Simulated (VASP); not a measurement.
The system is SnS.

```
Sn S
1.0
     0.00000    2.90000    2.90000
     2.90000    0.00000    2.90000
     2.90000    2.90000    0.00000
Sn S
1 1
Direct
  0.50000 0.50000 0.50000
  0.00000 0.00000 0.00000
```

Measurements of this composition are mostly on another form, of space group No. 62.

- Program: VASP 6.6.1
- Task: relaxation of cell and atoms
- Functional: LDA
- Potentials or basis: VASP PAW LDA potentials, release 64 (Sn_d, S)
- Cutoff: 520 eV
- k mesh: 10 × 10 × 10
- Occupations: gaussian, width 0.02 eV
- Spin: no spin polarisation

At the start: pressure -3.2 GPa; volume 24.39 Å³/atom.

Question: How do energy, volume and symmetry change on relaxing?

Answer: Over 3 steps the energy falls by 13.7 meV/atom and the volume is 23.09 Å³/atom (-5.3 %); space group Fm-3m (No. 225, to 0.05 Å).

Step by step:
```
step  energy change (eV)  largest force (eV/Å)  pressure (GPa)  volume (Å³)
   1              0.0000                0.0000           -3.23        48.78
   2             -0.0245                0.0000            1.17        45.39
   3             -0.0273                0.0000            0.00        46.18
```

Final structure:
```yaml
crystal:
  lattice:
    - [0.00000, 2.84754, 2.84754]
    - [2.84754, 0.00000, 2.84754]
    - [2.84754, 2.84754, 0.00000]
  atoms:
    - { symbol: Sn, position: [0.50000, 0.50000, 0.50000] }
    - { symbol: S, position: [0.00000, 0.00000, 0.00000] }
```

Run time: the LDA cell relaxation behind this (2 atoms in its input) needed 31 s on one MPI rank of Intel Xeon 6975P-C (Granite Rapids). Launch command: `mpirun -np 1 vasp_std > vasp.out`. The host was shared with other jobs, which can slow a run.
